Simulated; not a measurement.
**Several inputs for ZrO2**

Cell: a measured structure from the Crystallography Open Database (COD), taken as it stands.

```cif
data_structure
_symmetry_space_group_name_H-M 'P 1'
_symmetry_Int_Tables_number 1
_cell_length_a 5.0701
_cell_length_b 5.2095
_cell_length_c 5.1975
_cell_angle_alpha 90.000
_cell_angle_beta 98.441
_cell_angle_gamma 90.000
_cell_volume 135.79
loop_
_atom_site_label
_atom_site_type_symbol
_atom_site_fract_x
_atom_site_fract_y
_atom_site_fract_z
_atom_site_occupancy
Zr1 Zr 0.27520 0.03720 0.20910 1
Zr2 Zr 0.72480 0.53720 0.29090 1
Zr3 Zr 0.72480 0.96280 0.79090 1
Zr4 Zr 0.27520 0.46280 0.70910 1
O5 O 0.08190 0.35620 0.32080 1
O6 O 0.91810 0.85620 0.17920 1
O7 O 0.91810 0.64380 0.67920 1
O8 O 0.08190 0.14380 0.82080 1
O9 O 0.44410 0.75840 0.48930 1
O10 O 0.55590 0.25840 0.01070 1
O11 O 0.55590 0.24160 0.51070 1
O12 O 0.44410 0.74160 0.98930 1
```

Atoms are numbered from 1 in the order listed; like atoms form one site, named after its first atom.

Reference run. Computed with an electronic-structure code: DFT, PBE, plane waves and PAW, scalar-relativistic, 420 eV cutoff, Γ-centred 4×4×4 k-points, Fermi–Dirac smearing 0.02 eV.

It gives V_zz (10²¹ V/m²) Zr 7.04 (η 0.44), O5 1.56 (η 0.69), among others. Each of these runs changes the input as listed (caps on SCF iterations aside):

A. scf.convergence.dr2_threshold: not typed → 1e-06; hamiltonian.xc: pbe → r2scan
B. hamiltonian.hubbard: not typed → {sites: [{species: Zr, l: d, u_eff: 5.0}], double_counting: fll}; scf.mixing.preconditioner: not typed → none

Problem. Which of these changes matter for the gradients?

Solution. 

| run | Zr V_zz (η) | O5 V_zz (η) | largest change of a gradient tensor, all atoms | note |
| --- | --- | --- | --- | --- |
| A | 7.12 (0.44) | 1.55 (0.74) | 0.11 | converged; another functional; cutoff taken 500 eV |
| B | 7.13 (0.41) | -2.04 (0.51) | 0.89 | converged; on O5 the largest value lies along another axis |

Run B moves them most, on O5 (V_zz from 1.56 to -2.04).

Run A changes scf.convergence.dr2_threshold, hamiltonian.xc together, so the table can't tell their shares apart.

In run B the shift comes from hamiltonian.hubbard: the other keys steer the path to self-consistency or leave the density as it is.

On the reference run: At this cell the PBE pressure is 10 GPa, so with PBE the cell would grow if it were relaxed. The entry's cell may itself be off. The largest force is 0.4 eV/Å, so the atoms aren't at the calculated equilibrium and relaxing them would move these values. Without spin–orbit coupling (the program notes it for Zr) the gradients can shift by some per cent, and by up to a factor of two, as the program warns.

Run times: 3 timed runs behind this (inputs of 12 atoms) needed 23 to 49 s of wall time each, on one thread of Arm Neoverse V1. Launch command: `dft run input.yaml --threads 1 --pin off --max-ram 2560MiB --backend cpu --events-out ev --progress --plain --runs-dir out`. The hosts were shared with other jobs. The program was a development build.
